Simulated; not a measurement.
# Does relaxation matter for the field gradients of BiCl3 with a Bi vacancy?

Start: a supercell of BiCl3 (space group Pnma) built from a computed structure from the Materials Project (it need not be an observed phase), with all atoms left at the host's positions.

```cif
data_structure
_symmetry_space_group_name_H-M 'P 1'
_symmetry_Int_Tables_number 1
_cell_length_a 10.9374
_cell_length_b 10.0188
_cell_length_c 11.7525
_cell_angle_alpha 59.684
_cell_angle_beta 52.256
_cell_angle_gamma 68.061
_cell_volume 875.15
loop_
_atom_site_label
_atom_site_type_symbol
_atom_site_fract_x
_atom_site_fract_y
_atom_site_fract_z
_atom_site_occupancy
Bi1 Bi 0.84881 0.66018 0.90119 1
Bi2 Bi 0.15119 0.33982 0.09881 1
Bi3 Bi 0.65119 0.83982 0.59881 1
Bi4 Bi 0.83982 0.15119 0.91018 1
Bi5 Bi 0.33982 0.65119 0.41018 1
Bi6 Bi 0.66018 0.34881 0.58982 1
Bi7 Bi 0.16018 0.84881 0.08982 1
Cl8 Cl 0.62566 0.01471 0.31267 1
Cl9 Cl 0.12566 0.51471 0.81267 1
Cl10 Cl 0.06267 0.29696 0.37566 1
Cl11 Cl 0.56267 0.79696 0.87566 1
Cl12 Cl 0.48529 0.37434 0.45304 1
Cl13 Cl 0.98529 0.87434 0.95304 1
Cl14 Cl 0.20304 0.93733 0.23529 1
Cl15 Cl 0.70304 0.43733 0.73529 1
Cl16 Cl 0.41963 0.22257 0.83037 1
Cl17 Cl 0.91963 0.72257 0.33037 1
Cl18 Cl 0.08037 0.27743 0.66963 1
Cl19 Cl 0.58037 0.77743 0.16963 1
Cl20 Cl 0.27743 0.58037 0.97257 1
Cl21 Cl 0.77743 0.08037 0.47257 1
Cl22 Cl 0.22257 0.91963 0.52743 1
Cl23 Cl 0.72257 0.41963 0.02743 1
Cl24 Cl 0.01471 0.12566 0.04696 1
Cl25 Cl 0.51471 0.62566 0.54696 1
Cl26 Cl 0.29696 0.56267 0.26471 1
Cl27 Cl 0.79696 0.06267 0.76471 1
Cl28 Cl 0.87434 0.48529 0.18733 1
Cl29 Cl 0.37434 0.98529 0.68733 1
Cl30 Cl 0.43733 0.20304 0.12434 1
Cl31 Cl 0.93733 0.70304 0.62434 1
```

Atoms are numbered from 1 in the order listed; like atoms form one site, named after its first atom.

Level of theory: DFT, PBE, plane waves and PAW, scalar-relativistic, collinear spin, 420 eV cutoff, Γ-centred 2×2×2 k-points, Fermi–Dirac smearing 0.01 eV, cell charge -1. Start moments as typed (μB): 0 0 0 0 0 0 0 0.5 0 0 0 0 0 0 0 0 0 0 0 0 0 0.5 0 0 0 0 0 0 0 0.5 0 by atom.

The largest force at the start is 0.70 eV/Å. Relaxing the ions at fixed cell moves them by 1.314 Å at most (atom 22, Cl) and 0.265 Å rms.

```csv
site,atom,moved (Å),first shell before,first shell after,V_zz before (10²¹ V/m²),η before
Bi1,1,0.016,3 Cl at 2.51–2.60 Å; also 3 Cl at 3.05–3.13 Å,3 Cl at 2.53–2.61 Å; also 3 Cl at 3.01–3.11 Å,-22.3,0.68
Bi2,2,0.177,3 Cl at 2.51–2.60 Å; also 3 Cl at 3.05–3.13 Å,4 Cl at 2.53–2.89 Å; also 3 Cl at 3.19–3.25 Å,-19.56,0.59
Bi4,4,0.049,3 Cl at 2.51–2.60 Å; also 3 Cl at 3.05–3.13 Å,6 Cl at 2.45–3.08 Å,-32.0,0.62
Cl8,8,0.090,"2 Bi at 3.05–3.47 Å, angle 144°",1 Bi at 2.89 Å,18.65,0.65
Cl10,10,0.264,1 Bi at 2.60 Å,1 Bi at 2.53 Å,14.18,0.43
Cl11,11,0.085,1 Bi at 2.60 Å; also 1 Bi at 3.05 Å,"2 Bi at 2.66–3.01 Å, angle 110°",12.18,0.87
Cl13,13,0.070,1 Bi at 2.60 Å; also 1 Bi at 3.05 Å,1 Bi at 2.65 Å; also 1 Bi at 3.05 Å,12.28,0.93
Cl14,14,0.098,1 Bi at 2.60 Å; also 1 Bi at 3.05 Å,3 Bi at 2.68–3.24 Å,13.40,0.70
Cl15,15,0.094,1 Bi at 2.60 Å; also 1 Bi at 3.05 Å,"2 Bi at 2.66–3.00 Å, angle 107°",12.35,0.77
Cl22,22,1.314,1 Bi at 3.13 Å,1 Bi at 3.42 Å,22.0,0.05
```

(1) How do the gradients change?

Answers

(1) 

```
site  atom  V_zz after  η after  change of V_zz
 Bi1     1      -15.38     0.87           +6.95
 Bi2     2       -22.2     0.31           -2.65
 Bi4     4       -39.1     0.41           -7.16
 Cl8     8        22.9     0.77           +4.21
Cl10    10       16.95     0.20           +2.77
Cl11    11      -11.16     1.00               –
Cl13    13      -11.88     0.89               –
Cl14    14      -11.58     0.97               –
Cl15    15       11.30     0.91           -1.05
Cl22    22       -22.3     0.01               –
```

The largest change of V_zz along a kept axis is on Bi4, from -32.0 to -39.1. The whole tensor moves most on Cl22, by 22.40 along its most changed direction. In per cent, |V_zz| changes by -31 to +22 on Bi, -8 to +23 on Cl (all sites that start above 2, bar those whose gradient vanishes or changes sign or whose main axis turns by over 40°). Where |V_zz| stays above 0.1 and the axes keep their order, η moves most on Bi2, from 0.59 to 0.31. On Cl22, Cl14, Cl13, Cl11 the largest principal value lies along another axis in the second run, so the two V_zz can't be compared directly. The table leaves out 9 of the 19 sites, with |V_zz| up to 22.64; their tensors move by 8.93 at most along any direction. The statements above cover all sites. The electronic state changes along with the positions (a gap opens), so the changes aren't those of geometry alone. The host's own positions weren't relaxed first, so part of the change far from the defect can be the host's relaxation.

The defect repeats with the cell of 31 atoms, so it feels its images: sites between two images don't show the values beside a lone defect, and zeros or small values of η there can come from the images' arrangement. Bi and Cl carry a gradient in the pure host already, so the values there aren't the defect's effect alone. A uniform background compensates the cell's charge. Spin–orbit coupling is left out, which by the program's warning shifts gradients at and beside heavy atoms such as Bi by some per cent, and by up to a factor of two.
Before: The defect cell has no gap above 0.1 eV on its mesh, so the values can hang on the smearing and the k-mesh. The neighbours have not yet relaxed around the defect (largest force 0.70 eV/Å), so a real crystal will differ.
After: The relaxation keeps the symmetry of the vacancy's site, so distortions that break it, Jahn–Teller ones too, aren't explored.

Run times: of two timed runs behind this (inputs of 31 atoms), the shorter needed 58 s of wall time and the longer 5.9 min, on 4 threads of Intel Xeon Platinum 8488C (Sapphire Rapids). Launch command: `dft run input.yaml --threads 4 --pin off --max-ram 8192MiB --backend cpu --events-out ev --progress --plain --runs-dir out`. The machines were shared, and the program was a development build.
